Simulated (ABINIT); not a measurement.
# MgSe (Fm-3m) in ABINIT: a series of runs

Aim: see how the results for MgSe move with the level of theory and the settings. Levels: TB-mBJ, LDA, PBEsol, r2SCAN. Tasks: band structure, equation of state.

Program: ABINIT 10.8.3 (patched build). These are calculated values, not measurements. Logs are shortened: lines on timing, memory, paths and dates and some standing lists are left out, and cuts for length are marked. The log counts tension as positive stress, the text compression.

## (1) The crystal as given

It takes space group Fm-3m (No. 225, cubic). The conventional cell has a = 5.451 Å, b = 5.451 Å, c = 5.451 Å, α = 90.00°, β = 90.00°, γ = 90.00°. Around Se (site symmetry m-3m) lie 6 Mg at 2.73 Å. Around Mg (site symmetry m-3m) lie 6 Se at 2.73 Å.

## (2) Band structure, TB-mBJ

Input file run.abi:

```
# Datasets: ground state, then fixed potential
ndtset 2

# Pseudopotentials
pp_dirpath "./"
pseudos "Se.LDA_PW-JTH.xml, Mg.LDA_PW-JTH.xml"

# Structure
acell 3*1.0 Angstrom
rprim
     0.0000000000     2.7255000000     2.7255000000
     2.7255000000     0.0000000000     2.7255000000
     2.7255000000     2.7255000000     0.0000000000
ntypat 2
znucl 34 12
natom 2
typat 1 2
xred
     0.5000000000     0.5000000000     0.5000000000
     0.0000000000     0.0000000000     0.0000000000

# Plane-wave basis
ecut 23.0
pawecutdg 45.0

# Exchange and correlation
ixc -208012
usekden 1
pawxcdev 0

# Bands and occupations
occopt 3
tsmear 0.05 eV

# SCF cycle
nstep 100
diemix 0.3
optforces 0
optstress 0

# Output
iomode 3
prtwf 0
prteig 0
prtebands 0
enunit 1
prtden1 1
prtkden1 1

# Dataset 1
kptopt1 1
ngkpt1 8 8 8
nshiftk1 1
shiftk1 0.0 0.0 0.0
nband1 12
tolvrs1 1.0e-7

# Dataset 2: bands along G-X-W-K-G-L-U-W-L-K
iscf2 -2
getden2 1
getkden2 1
nband2 18
nbdbuf2 4
tolwfr2 1.0e-11
kptopt2 -9
ndivsm2 8
prteig2 1
kptbounds2
     0.0000000000     0.0000000000     0.0000000000
     0.5000000000     0.0000000000     0.5000000000
     0.5000000000     0.2500000000     0.7500000000
     0.3750000000     0.3750000000     0.7500000000
     0.0000000000     0.0000000000     0.0000000000
     0.5000000000     0.5000000000     0.5000000000
     0.6250000000     0.2500000000     0.6250000000
     0.5000000000     0.2500000000     0.7500000000
     0.5000000000     0.5000000000     0.5000000000
     0.3750000000     0.3750000000     0.7500000000
```

Potentials or basis: JTH PAW LDA v2.0.

Launch:

```sh
abinit run.abi > log 2>&1
```

run.abo:

```text
.Version 10.8.3 of ABINIT
 DATASET    1 : space group Fm -3 m (#225); Bravais cF (face-center cubic)
================================================================================
 Values of the parameters that define the memory need for DATASET  1.
     intxc =       0    ionmov =       0      iscf =       7    lmnmax =       8
     lnmax =       4     mgfft =      32  mpssoang =       2    mqgrid =    3001
     natom =       2  nloc_mem =       2    nspden =       1   nspinor =       1
    nsppol =       1      nsym =      48    n1xccc =       1    ntypat =       2
    occopt =       3   xclevel =       2
       mpw =        1456          nfft =       32768          nkpt =          29
 PAW method is used; the additional fine FFT grid is defined by:
   mgfftf=        45    nfftf =     91125
================================================================================
================================================================================

 DATASET    2 : space group Fm -3 m (#225); Bravais cF (face-center cubic)
================================================================================
 Values of the parameters that define the memory need for DATASET  2.
     intxc =       0    ionmov =       0      iscf =      -2    lmnmax =       8
     lnmax =       4     mgfft =      32  mpssoang =       2    mqgrid =    3001
     natom =       2  nloc_mem =       2    nspden =       1   nspinor =       1
    nsppol =       1      nsym =      48    n1xccc =       1    ntypat =       2
    occopt =       3   xclevel =       2
       mpw =        1460          nfft =       32768          nkpt =         139
 PAW method is used; the additional fine FFT grid is defined by:
   mgfftf=        45    nfftf =     91125
================================================================================
================================================================================

--------------------------------------------------------------------------------
------------- Echo of variables that govern the present computation ------------
--------------------------------------------------------------------------------
 -outvars: echo values of preprocessed input variables --------
            acell      1.8897261259E+00  1.8897261259E+00  1.8897261259E+00 Bohr
              amu      7.89600000E+01  2.43050000E+01
           diemix      3.00000000E-01
             ecut      2.30000000E+01 Hartree
           enunit           1
           getden1          0
           getden2          1
          getkden1          0
          getkden2          1
             iscf1          7
             iscf2         -2
                       outvar_i_n : Printing only first  50 k-points.
              ixc     -208012
           jdtset        1    2
                       outvar_i_n : Printing only first  50 k-points.
           kptopt1          1
           kptopt2         -9
         kptrlatt        8    0    0      0    8    0      0    0    8
          kptrlen1     5.82706736E+01
          kptrlen2     3.00000000E+01
            natom           2
            nband1         12
            nband2         18
           nbdbuf1          0
           nbdbuf2          4
           ndtset           2
           ndivsm1          0
           ndivsm2          8
            ngfft          32      32      32
          ngfftdg          45      45      45
             nkpt1         29
             nkpt2        139
            nstep         100
             nsym          48
           ntypat           2
           occopt           3
        optforces           0
        optstress           0
        pawecutdg      4.50000000E+01 Hartree
         pawxcdev           0
        prtebands           0
           prteig1          0
           prteig2          1
          prtkden           1
            prtwf           0
            rprim      0.0000000000E+00  2.7255000000E+00  2.7255000000E+00
                       2.7255000000E+00  0.0000000000E+00  2.7255000000E+00
                       2.7255000000E+00  2.7255000000E+00  0.0000000000E+00
           shiftk1     0.00000000E+00  0.00000000E+00  0.00000000E+00
           shiftk2     5.00000000E-01  5.00000000E-01  5.00000000E-01
          spgroup         225
           tolvrs1     1.00000000E-07
           tolvrs2     0.00000000E+00
           tolwfr1     0.00000000E+00
           tolwfr2     1.00000000E-11
           tsmear      1.83746611E-03 Hartree
            typat      1  2
          usekden           1
           useylm           1
                       outvars : Printing only first  50 k-points.
[... 224 lines left out ...]
 R(2)=  5.1504486  0.0000000  5.1504486  G(2)=  0.0970789 -0.0970789  0.0970789
 R(3)=  5.1504486  5.1504486  0.0000000  G(3)=  0.0970789  0.0970789 -0.0970789
 Unit cell volume ucvol=  2.7325314E+02 bohr^3
 Angles (23,13,12)=  6.00000000E+01  6.00000000E+01  6.00000000E+01 degrees

 Coarse grid specifications (used for wave-functions):

 getcut: wavevector=  0.0000  0.0000  0.0000  ngfft=  32  32  32
         ecut(hartree)=     23.000   => boxcut(ratio)=   2.03498

 Fine grid specifications (used for densities):

 getcut: wavevector=  0.0000  0.0000  0.0000  ngfft=  45  45  45
         ecut(hartree)=     45.000   => boxcut(ratio)=   2.00042
--------------------------------------------------------------------------------

================================================================================
 Non-SCF case, kpt    1 (  0.00000  0.00000  0.00000), residuals and eigenvalues=
  6.69E-12  3.39E-12  2.67E-12  4.21E-12  2.58E-12  6.77E-12  6.00E-12  8.08E-13
  9.27E-12  3.87E-12  3.04E-12  1.53E-12  4.85E-12  4.91E-12  2.67E-12  3.50E-12
  4.31E-12  6.89E-12
 -2.7827E+00 -1.4950E+00 -1.4950E+00 -1.4950E+00 -3.7680E-01  9.3472E-02
  9.3472E-02  9.3472E-02  2.3660E-01  3.8736E-01  3.8736E-01  3.8736E-01
  4.7561E-01  4.7561E-01  5.4136E-01  5.6114E-01  5.6114E-01  5.6114E-01
 Non-SCF case, kpt    2 (  0.02174  0.00000  0.02174), residuals and eigenvalues=
  6.56E-12  6.43E-12  7.44E-12  2.64E-12  9.74E-12  4.67E-12  2.59E-12  6.74E-12
  6.86E-12  9.56E-12  5.57E-12  5.85E-12  4.89E-12  5.67E-13  2.20E-12  2.41E-12
  1.99E-12  8.37E-13
[... 948 lines left out ...]
 Non-SCF case, kpt  138 (  0.38393  0.38393  0.73214), residuals and eigenvalues=
  3.68E-12  5.63E-12  6.34E-12  8.26E-12  3.77E-12  4.27E-12  1.17E-12  3.77E-12
  2.97E-12  1.74E-12  9.57E-12  1.48E-12  3.30E-12  1.67E-12  6.36E-12  7.40E-09
  1.27E-08  4.07E-06
 -2.7827E+00 -1.4951E+00 -1.4950E+00 -1.4950E+00 -3.2734E-01 -3.4159E-02
 -1.9275E-02  4.6110E-02  2.4546E-01  3.5971E-01  4.4354E-01  4.7352E-01
  5.2153E-01  5.7788E-01  7.0981E-01  7.6421E-01  7.6583E-01  8.0388E-01
 Non-SCF case, kpt  139 (  0.37500  0.37500  0.75000), residuals and eigenvalues=
  5.32E-12  3.27E-12  6.76E-12  7.76E-12  6.16E-12  1.79E-12  7.11E-12  3.29E-12
  1.40E-12  5.07E-12  1.94E-12  9.39E-12  3.58E-12  2.83E-12  8.81E-12  1.85E-10
  5.97E-10  7.87E-07
 -2.7827E+00 -1.4951E+00 -1.4950E+00 -1.4950E+00 -3.2695E-01 -3.5001E-02
 -1.7538E-02  4.4339E-02  2.4130E-01  3.4998E-01  4.5155E-01  4.8412E-01
  5.2282E-01  5.8549E-01  7.2131E-01  7.5489E-01  7.6100E-01  8.0748E-01

Result for kinetic energy density :

--------------------------------------------------------------------------------
 Total kinetic energy density [Ha/Bohr^3]
)     Maximum=    6.6190E-01  at reduced coord.    0.0000    0.0000    0.0000
)     Minimum=    2.4123E-03  at reduced coord.    0.2444    0.2444    0.2444
   Integrated=    7.0381E+00
--------------------------------------------------------------------------------

--- !ResultsGS
iteration_state: {dtset: 2, }
comment   : Summary of ground state results
lattice_vectors:
- [  0.0000000,   5.1504486,   5.1504486, ]
- [  5.1504486,   0.0000000,   5.1504486, ]
- [  5.1504486,   5.1504486,   0.0000000, ]
lattice_lengths: [   7.28383,    7.28383,    7.28383, ]
lattice_angles: [ 60.000,  60.000,  60.000, ] # degrees, (23, 13, 12)
lattice_volume:   2.7325314E+02
convergence: {deltae:  0.000E+00, res2:  0.000E+00, residm:  9.989E-12, diffor:  0.000E+00, }
etotal    :  -6.18637081E+01
entropy   :   0.00000000E+00
fermie    :   1.41717285E-01
cartesian_stress_tensor: null
pressure_GPa: null
xred      :
- [  5.0000E-01,   5.0000E-01,   5.0000E-01, Se]
- [  0.0000E+00,   0.0000E+00,   0.0000E+00, Mg]
cartesian_forces: null
force_length_stats: {min: null, max: null, mean: null, }
...

 Integrated electronic density in atomic spheres:
 ------------------------------------------------
 Atom  Sphere_radius  Integrated_density
    1        2.21132          4.17078470
    2        1.90158          8.14654984

================================================================================

 ----iterations are completed or convergence reached----

 Mean square residual over all n,k,spin=   43.271E-13; max=  99.888E-13
 reduced coordinates (array xred) for    2 atoms
       0.500000000000      0.500000000000      0.500000000000
       0.000000000000      0.000000000000      0.000000000000

 cartesian coordinates (angstrom) at end:
    1      2.72550000000000     2.72550000000000     2.72550000000000
    2      0.00000000000000     0.00000000000000     0.00000000000000
 length scales=  1.889726125908  1.889726125908  1.889726125908 bohr
              =  1.000000000000  1.000000000000  1.000000000000 angstroms
 Eigenvalues (   eV  ) for nkpt= 139  k points:
 kpt#   1, nband= 18, wtk=  1.00000, kpt=  0.0000  0.0000  0.0000 (reduced coord)
 -75.72239  -40.68066  -40.68066  -40.68066  -10.25315    2.54350    2.54350    2.54350
   6.43820   10.54049   10.54049   10.54049   12.94188   12.94188   14.73124   15.26941
  15.26941   15.26941
 kpt#   2, nband= 18, wtk=  1.00000, kpt=  0.0217  0.0000  0.0217 (reduced coord)
 -75.72239  -40.68067  -40.68066  -40.68066  -10.24790    2.50433    2.53263    2.53263
   6.48526   10.50414   10.56265   10.56265   12.82265   12.94993   14.78649   15.28443
  15.28443   15.38709
 kpt#   3, nband= 18, wtk=  1.00000, kpt=  0.0435  0.0000  0.0435 (reduced coord)
 -75.72238  -40.68070  -40.68068  -40.68068  -10.23219    2.39243    2.50058    2.50058
   6.62020   10.40062   10.62849   10.62849   12.52106   12.97406   14.94672   15.32960
  15.32960   15.68447
 kpt#   4, nband= 18, wtk=  1.00000, kpt=  0.0652  0.0000  0.0652 (reduced coord)
 -75.72238  -40.68076  -40.68070  -40.68070  -10.20622    2.22187    2.44867    2.44867
   6.82704   10.24363   10.73618   10.73618   12.12715   13.01417   15.19820   15.40525
  15.40525   16.07327
 kpt#   5, nband= 18, wtk=  1.00000, kpt=  0.0870  0.0000  0.0870 (reduced coord)
[... 525 lines left out ...]
   6.96748   10.19637   11.54357   12.22424   14.41803   15.52186   18.20663   20.96699
  21.15497   21.43690
 kpt# 137, nband= 18, wtk=  1.00000, kpt=  0.3929  0.3929  0.7143 (reduced coord)
 -75.72226  -40.68268  -40.68224  -40.68138   -8.92553   -1.01183   -0.43060    1.31091
   6.81364   10.02922   11.81876   12.52665   14.28000   15.58998   18.79082   20.98839
  21.08280   21.54155
 kpt# 138, nband= 18, wtk=  1.00000, kpt=  0.3839  0.3839  0.7321 (reduced coord)
 -75.72226  -40.68265  -40.68228  -40.68142   -8.90740   -0.92953   -0.52449    1.25472
   6.67940    9.78830   12.06932   12.88507   14.19166   15.72488   19.31501   20.79511
  20.83942   21.87480
 kpt# 139, nband= 18, wtk=  1.00000, kpt=  0.3750  0.3750  0.7500 (reduced coord)
 -75.72226  -40.68268  -40.68226  -40.68145   -8.89677   -0.95241   -0.47724    1.20651
   6.56601    9.52340   12.28724   13.17352   14.22662   15.93205   19.62790   20.54150
  20.70790   21.97256

== END DATASET(S) ==============================================================
================================================================================

 -outvars: echo values of variables after computation  --------
            acell      1.8897261259E+00  1.8897261259E+00  1.8897261259E+00 Bohr
           etotal1    -6.1863708097E+01
            fcart1     9.9999999999E+99  9.9999999999E+99  9.9999999999E+99
                       9.9999999999E+99  9.9999999999E+99  9.9999999999E+99
            rprim      0.0000000000E+00  2.7255000000E+00  2.7255000000E+00
                       2.7255000000E+00  0.0000000000E+00  2.7255000000E+00
                       2.7255000000E+00  2.7255000000E+00  0.0000000000E+00
           strten1     9.9999999999E+99  9.9999999999E+99  9.9999999999E+99
                       9.9999999999E+99  9.9999999999E+99  9.9999999999E+99
           xangst      2.7255000000E+00  2.7255000000E+00  2.7255000000E+00
                       0.0000000000E+00  0.0000000000E+00  0.0000000000E+00
             xred      5.0000000000E-01  5.0000000000E-01  5.0000000000E-01
                       0.0000000000E+00  0.0000000000E+00  0.0000000000E+00
 Calculation completed.
```

Wall time 7.2 min (1 thread of Intel Xeon Platinum 8259CL at 2.50GHz (Skylake/Cascade Lake), shared host); peak memory 0.18 GiB.

What came out:

```
Band gap on the k mesh                                : 2.89 eV, indirect (least direct gap 3.89 eV)
Band gap along the path                               : 2.89 eV, indirect (least direct gap 3.89 eV)
Valence electrons inside the program's atomic spheres : Se 4.17; Mg 8.15
```

Levels at the corners of the path, in eV from the valence-band top:
```
point  band 5  band 6  band 7  band 8  band 9  band 10  band 11  band 12
    Γ  -12.80    0.00    0.00    0.00    3.89     8.00     8.00     8.00
    X  -11.44   -3.96   -1.66   -1.66    2.89     4.73    12.90    13.08
    W  -11.40   -3.06   -3.06   -2.25    5.39     7.93     8.25     8.25
    K  -11.44   -3.50   -3.02   -1.34    4.02     6.98     9.74    10.63
    Γ  -12.80    0.00    0.00    0.00    3.89     8.00     8.00     8.00
    L  -11.74   -4.55   -0.56   -0.56    4.76     6.84     6.84    10.09
    U  -11.44   -3.50   -3.02   -1.34    4.02     6.98     9.74    10.63
    W  -11.40   -3.06   -3.06   -2.25    5.39     7.93     8.25     8.25
    L  -11.74   -4.55   -0.56   -0.56    4.76     6.84     6.84    10.09
    K  -11.44   -3.50   -3.02   -1.34    4.02     6.98     9.74    10.63
```

Caveat: the constant c of TB-mBJ comes from the pseudo density here, which moves gaps by up to 0.3 eV between sets of potentials; the PAW data sets were made with another functional, which shifts forces and pressure a little.

## (3) Equation of state, LDA

Input file run.abi:

```
# Datasets: one volume each
ndtset 7
getwfk -1
scalecart1 3*0.9795861087
scalecart2 3*0.9864848297
scalecart3 3*0.9932883884
scalecart4 3*1.0000000000
scalecart5 3*1.0066227096
scalecart6 3*1.0131594038
scalecart7 3*1.0196128224

# Pseudopotentials
pp_dirpath "./"
pseudos "Se.LDA_PW-JTH.xml, Mg.LDA_PW-JTH.xml"

# Structure
acell 3*1.0 Angstrom
rprim
     0.0000000000     2.7255000000     2.7255000000
     2.7255000000     0.0000000000     2.7255000000
     2.7255000000     2.7255000000     0.0000000000
ntypat 2
znucl 34 12
natom 2
typat 1 2
xred
     0.5000000000     0.5000000000     0.5000000000
     0.0000000000     0.0000000000     0.0000000000

# Plane-wave basis
ecut 19.0
pawecutdg 38.0

# k points
kptopt 1
ngkpt 8 8 8
nshiftk 1
shiftk 0.0 0.0 0.0

# Exchange and correlation
ixc 7

# Bands and occupations
nband 12
occopt 3
tsmear 0.05 eV

# SCF cycle
nstep 100
tolvrs 1.0e-9

# Output
iomode 3
prtwf 1
prtden 0
prteig 0
prtebands 0
enunit 1
```

Potentials or basis: JTH PAW LDA v2.0.

Launch:

```sh
abinit run.abi > log 2>&1
```

It took 80 s on 1 thread of Intel Xeon Platinum 8259CL at 2.50GHz (Skylake/Cascade Lake), shared host; peak memory 0.12 GiB.

It converged, with:

```
Equilibrium volume                      : 19.64 Å³/atom
Bulk modulus                            : 71 GPa
Pressure derivative of the bulk modulus : 4.3 (rough: it moves with the points fitted)
```

Energy against volume, from the lowest point:
```tsv
volume (Å³/atom)	energy (meV/atom)
19.031	4.03
19.436	0.23
19.841	0.00
20.246	3.50
20.651	10.12
21.056	19.50
21.461	31.37
```

Caveat: pressures at fixed basis lie under the slope of the energies. Zero-point motion and thermal expansion aren't in these numbers.

(Part 1 of 2 ends here.)
